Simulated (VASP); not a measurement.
# CsBr (Pm-3m) in VASP: dielectric tensor with PBE

Aim: the dielectric tensor of CsBr with PBE.

Program: VASP 6.6.1. These are calculated values, not measurements. Logs are shortened: lines on timing, memory, paths and dates and some standing lists are left out, and cuts for length are marked.

**1. The cell of the first run**

It takes space group Pm-3m (No. 221, cubic). The conventional cell has a = 4.389 Å, b = 4.389 Å, c = 4.389 Å, α = 90.00°, β = 90.00°, γ = 90.00°. Cs (site symmetry m-3m) has 8 Br at 3.80 Å and 6 Cs at 4.39 Å within 5.0 Å. Br (site symmetry m-3m) has 8 Cs at 3.80 Å and 6 Br at 4.39 Å within 5.0 Å.

**2. Dielectric tensor, PBE**

INCAR

```
PREC = Accurate
ENCUT = 520
EDIFF = 1E-8
ISMEAR = 0
SIGMA = 0.01
LREAL = F
LASPH = T
NELM = 60
ALGO = Normal
ISIF = 2
LWAVE = F
LCHARG = F
GGA = PE
LEPSILON = T
```

KPOINTS

```
regular mesh
0
Gamma
  6 6 6
```

POSCAR

```
CsBr
1.0
    4.3893102116      0.0000000000      0.0000000000
    0.0000000000      4.3893102116      0.0000000000
    0.0000000000      0.0000000000      4.3893102116
Cs Br
1 1
Direct
    0.0000000000      0.0000000000      0.0000000000
    0.5000000000      0.5000000000      0.5000000000
```

Potentials or basis: VASP PAW PBE potentials, release 64 (Cs_sv, Br).

Launch:

```sh
$ cat potpaw_PBE.64/Cs_sv/POTCAR potpaw_PBE.64/Br/POTCAR > POTCAR
$ mpirun -np 1 vasp_std > vasp.out
```

OUTCAR:

```text
PREC = Accurate
   ENCUT = 520
   EDIFF = 1E-8
   ISMEAR = 0
   LREAL = F
   LASPH = T
   NELM = 60
   ISIF = 2
   GGA = PE
   LEPSILON = T

 ion  position               nearest neighbor table
   1  0.000  0.000  0.000-
   2  0.500  0.500  0.500-

  LATTYP: Found a simple cubic cell.
 ALAT       =     4.3893102116

  Lattice vectors:

 A1 = (   4.3893102116,   0.0000000000,   0.0000000000)
 A2 = (   0.0000000000,   4.3893102116,   0.0000000000)
 A3 = (   0.0000000000,   0.0000000000,   4.3893102116)

Analysis of symmetry for initial positions (statically):
=====================================================================
 Subroutine PRICEL returns:
 Original cell was already a primitive cell.

 Routine SETGRP: Setting up the symmetry group for a
 simple cubic supercell.

 Subroutine GETGRP returns: Found 48 space group operations
 (whereof 48 operations were pure point group operations)
 out of a pool of 48 trial point group operations.

The static configuration has the point symmetry O_h .

Analysis of symmetry for dynamics (positions and initial velocities):
=====================================================================
 Subroutine PRICEL returns:
 Original cell was already a primitive cell.

 Routine SETGRP: Setting up the symmetry group for a
 simple cubic supercell.

 Subroutine GETGRP returns: Found 48 space group operations
 (whereof 48 operations were pure point group operations)
 out of a pool of 48 trial point group operations.

The dynamic configuration has the point symmetry O_h .

 Subroutine INISYM returns: Found 48 space group operations
 (whereof 48 operations are pure point group operations),
 and found     1 'primitive' translations

----------------------------------------------------------------------------------------

                                     Primitive cell

  volume of cell :      84.5646

  direct lattice vectors                    reciprocal lattice vectors
     4.389310212  0.000000000  0.000000000     0.227826230  0.000000000  0.000000000
     0.000000000  4.389310212  0.000000000     0.000000000  0.227826230  0.000000000
     0.000000000  0.000000000  4.389310212     0.000000000  0.000000000  0.227826230

  length of vectors
     4.389310212  4.389310212  4.389310212     0.227826230  0.227826230  0.227826230

  position of ions in fractional coordinates (direct lattice)
     0.000000000  0.000000000  0.000000000
     0.500000000  0.500000000  0.500000000

  ion indices of the primitive-cell ions
   primitive index   ion index
                 1           1
                 2           2

----------------------------------------------------------------------------------------

 KPOINTS: regular mesh

Automatic generation of k-mesh.
 Grid dimensions read from file:
 generate k-points for:    6    6    6

 Generating k-lattice:

  Cartesian coordinates                     Fractional coordinates (reciprocal lattice)
     0.037971038  0.000000000  0.000000000     0.166666667  0.000000000  0.000000000
     0.000000000  0.037971038  0.000000000     0.000000000  0.166666667  0.000000000
     0.000000000  0.000000000  0.037971038     0.000000000  0.000000000  0.166666667

  Length of vectors
     0.037971038  0.037971038  0.037971038

  Shift w.r.t. Gamma in fractional coordinates (k-lattice)
     0.000000000  0.000000000  0.000000000

 Subroutine IBZKPT returns following result:
 ===========================================

 Found     20 irreducible k-points:

 Following reciprocal coordinates:
[... 67 lines left out ...]
   IVDW    =     0    specifies the selected vdW correction
   LEPSILON=     T    determine dielectric tensor
   LRPA    =     F    only Hartree local field effects (RPA)
 non-spin polarized calculation
 Gauss-broadening in eV      SIGMA  =   0.01
  energy-cutoff  :      520.00
  volume of cell :       84.56
 maximum number of plane-waves:      2301
 NGX is ok and might be reduce to    36
   NGX = 17   NGY = 17   NGZ = 17

--------------------------------------- Ionic step        1  -------------------------------------------

 number of electron      16.0000003 magnetization

 E-fermi :  -0.5150     XC(G=0):  -7.7608

 val. band max:       -0.6270404413   @ k =   0.5000   0.5000   0.0000
 cond. band min:       3.6168003569   @ k =   0.0000   0.0000   0.0000
 fundamental gap:      4.2438407982
 Fermi energy:        -0.5150251655

 k-point     1 :       0.0000    0.0000    0.0000
  band No.  band energies     occupation
      1     -20.5240      2.00000
      2     -12.9202      2.00000
      3      -7.1447      2.00000
      4      -7.1447      2.00000
      5      -7.1447      2.00000
      6      -0.6506      2.00000
      7      -0.6506      2.00000
      8      -0.6506      2.00000
      9       3.6168      0.00000
     10       4.3389      0.00000
     11       4.3389      0.00000
     12       8.2555      0.00000
[... 271 lines left out ...]
 k-point    20 :       0.5000    0.5000    0.5000
  band No.  band energies     occupation
      1     -20.4179      2.00000
      2     -12.7703      2.00000
      3      -7.4826      2.00000
      4      -7.4826      2.00000
      5      -7.4826      2.00000
      6      -1.6583      2.00000
      7      -1.6583      2.00000
      8      -1.6583      2.00000
      9       7.3595      0.00000
     10       7.3595      0.00000
     11       7.3595      0.00000
     12       8.1953      0.00000

  FORCE on cell =-STRESS in cart. coord.  units (eV):
  Direction    XX          YY          ZZ          XY          YZ          ZX
  --------------------------------------------------------------------------------------
  -------------------------------------------------------------------------------------
  Total        0.0195541      0.0195541      0.0195541      0.0000000     -0.0000000     -0.0000000
  in kB        0.3704755      0.3704755      0.3704755      0.0000000     -0.0000000     -0.0000000
  external PRESSURE =       0.3704755 kB  Pullay stress =       0.0000000 kB

 VOLUME and BASIS-vectors are now :
 -----------------------------------------------------------------------------
  energy-cutoff  :      520.00
  volume of cell :       84.56
      direct lattice vectors                 reciprocal lattice vectors
     4.389310212  0.000000000  0.000000000     0.227826230  0.000000000  0.000000000
     0.000000000  4.389310212  0.000000000     0.000000000  0.227826230  0.000000000
     0.000000000  0.000000000  4.389310212     0.000000000  0.000000000  0.227826230

 POSITION                                       TOTAL-FORCE (eV/Angst)
 -----------------------------------------------------------------------------------
      0.00000      0.00000      0.00000         0.000000      0.000000      0.000000
      2.19466      2.19466      2.19466         0.000000      0.000000      0.000000
 -----------------------------------------------------------------------------------
    total drift:                                0.000000      0.000000      0.000000

  FREE ENERGIE OF THE ION-ELECTRON SYSTEM (eV)
  ---------------------------------------------------
  free  energy   TOTEN  =        -6.0243097514 eV

  energy  without entropy=       -6.0243097514  energy(sigma->0) =       -6.02430975

 HEAD OF MICROSCOPIC STATIC DIELECTRIC TENSOR (INDEPENDENT PARTICLE, excluding Hartree and local field effects)
 ------------------------------------------------------
           3.214286    -0.000000     0.000000
          -0.000000     3.214286    -0.000000
           0.000000    -0.000000     3.214286
 ------------------------------------------------------

 Free energy of the ion-electron system (eV)
  ---------------------------------------------------
  ---------------------------------------------------
  free energy    TOTEN  =        -0.51831664 eV

  energy without entropy =       -0.51831664

------------------------ aborting loop because EDIFF is reached ----------------------------------------

--------------------------------------- Ionic step        2  -------------------------------------------

------------------------ aborting loop because EDIFF is reached ----------------------------------------

--------------------------------------- Ionic step        3  -------------------------------------------

 Free energy of the ion-electron system (eV)
  ---------------------------------------------------
  ---------------------------------------------------
  free energy    TOTEN  =        -0.51831664 eV

  energy without entropy =       -0.51831664

------------------------ aborting loop because EDIFF is reached ----------------------------------------

 PIEZOELECTRIC TENSOR FIELD DIRECTION 3  (e Angst)
 -----------------------------------------------------------------------------
    -0.00012  0.00000  0.00000           (  0.00000  0.00000  0.00000)
     0.00000 -0.00012 -0.00000           (  0.00000  0.00000  0.00000)
     0.00000  0.00000 -0.00271           (  0.00000  0.00000  0.00002)

 PIEZOELECTRIC TENSOR FIELD DIRECTION 3  (C/m^2)
 -----------------------------------------------------------------------------
    -0.00002  0.00000  0.00000
     0.00000 -0.00002 -0.00000
     0.00000  0.00000 -0.00051

 MACROSCOPIC STATIC DIELECTRIC TENSOR (including local field effects in DFT)
 ------------------------------------------------------
           2.930680    -0.000000    -0.000000
          -0.000000     2.930680    -0.000000
          -0.000000    -0.000000     2.930680
 ------------------------------------------------------

 PIEZOELECTRIC TENSOR (including local field effects)  for field in x, y, z        (e  Angst)
          XX          YY          ZZ          XY          YZ          ZX
  --------------------------------------------------------------------------------
  x     0.00000     0.00000     0.00000     0.00000     0.00000     0.00000
  y     0.00000     0.00000     0.00000     0.00000     0.00000     0.00000
  z     0.00000     0.00000     0.00000     0.00000     0.00000     0.00000

 PIEZOELECTRIC TENSOR (including local field effects)  for field in x, y, z        (C/m^2)
          XX          YY          ZZ          XY          YZ          ZX
  --------------------------------------------------------------------------------
  x     0.00000     0.00000     0.00000     0.00000     0.00000     0.00000
  y     0.00000     0.00000     0.00000     0.00000     0.00000     0.00000
  z     0.00000     0.00000     0.00000     0.00000     0.00000     0.00000

 BORN EFFECTIVE CHARGES (including local field effects) (in |e|, cummulative output)
 ---------------------------------------------------------------------------------
 ion    1
    1     1.31549     0.00000     0.00000
    2    -0.00000     1.31549    -0.00000
    3    -0.00000     0.00000     1.31549
 ion    2
    1    -1.31549    -0.00000    -0.00000
    2     0.00000    -1.31549     0.00000
    3     0.00000     0.00000    -1.31549
```

Run time: 3.1 min. Hardware: 1 thread of Intel Xeon 6975P-C, shared host; peak memory 0.31 GiB.

What came out:

| Quantity | Value |
| --- | --- |
| Band gap on the k mesh | 4.24 eV, indirect (least direct gap 4.27 eV) |
| Electronic dielectric tensor (diagonal) | 2.93 |
| Born charges (mean of the diagonal) | Cs +1.32; Br -1.32 e |

Levels at points of the mesh, in eV from the valence-band top:
```
           k point  band 6  band 7  band 8  band 9  band 10  band 11
(0.00, 0.00, 0.00)   -0.02   -0.02   -0.02    4.24     4.97     4.97
(0.50, 0.00, 0.00)   -1.19   -0.18   -0.18    5.89     6.95     7.36
(0.50, 0.50, 0.00)   -0.56   -0.56    0.00    5.20     5.44     7.14
(0.50, 0.50, 0.50)   -1.03   -1.03   -1.03    7.99     7.99     7.99
```

Electronic dielectric tensor:
```
2.93 0.00 0.00
0.00 2.93 0.00
0.00 0.00 2.93
```

Born effective charge tensors (e):
atom 1, Cs
```
1.32 0.00 0.00
0.00 1.32 0.00
0.00 0.00 1.32
```
atom 2, Br
```
-1.32  0.00  0.00
 0.00 -1.32  0.00
 0.00  0.00 -1.32
```

Caveat: spin-orbit coupling is left out, which moves the levels of the heavy elements.
